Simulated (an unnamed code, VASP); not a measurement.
**Two plane-wave programs on Zr5O8 (a cell with a defect)**

```xyz
13
Lattice="-3.5916 -3.5916 0.0000 3.5916 -3.5916 0.0000 0.0000 0.0000 5.1790" Properties=species:S:1:pos:R:3 pbc="T T T"
Zr   -0.0252   -3.5930   -0.1496
Zr    1.7707   -1.7973    2.6098
Zr   -0.0255   -0.0017    0.1908
Zr   -1.8210   -1.7973    2.6105
Zr    1.7705   -1.7972    0.0203
O     1.7302   -3.5942    1.3019
O     1.8102   -3.5919    3.9191
O    -0.0258   -1.8373    1.3021
O    -0.0243   -1.7578    3.9194
O    -1.7811   -3.5921    1.3017
O    -1.8608   -3.5943    3.9190
O    -0.0246   -5.3489    1.3019
O    -0.0260   -5.4286    3.9194
```

Alike in both runs: functional PBE; k mesh 2 × 2 × 2; occupations gaussian, width 0.05 eV; no spin polarisation.

The unnamed code relaxed the structure, and its values are those at the end. VASP's run is a single point on that final structure, the one shown.

```csv
,VASP,unnamed code
version,VASP 6.6.1,unnamed code
potentials or method,"VASP PAW PBE potentials, release 64 (Zr_sv, O)","scalar-relativistic, plane waves, PAW"
plane-wave cutoff (eV),520,420
valence electrons in the cell,108,108
```

The unnamed code gave:

| Quantity | Value |
| --- | --- |
| rms of the force components (eV/Å) | 0.012 |

Question: Estimate VASP's values.

Answer: rms of the force components (eV/Å): 0.018.

Caveats: the k mesh is coarse (spacing up to 0.62 Å⁻¹), so the values aren't converged.

Cost of the runs:

- unnamed code: 67 s of wall time on 1 thread of an Arm Neoverse V2, started by `dft run input.yaml --threads 1 --pin off --max-ram 3072MiB --backend cpu --events-out ev --progress --plain --runs-dir out`.

Each run was timed once on a shared host, so it is rough. The unnamed code's time covers its whole relaxation, of 16 steps. The unnamed code was a development build.
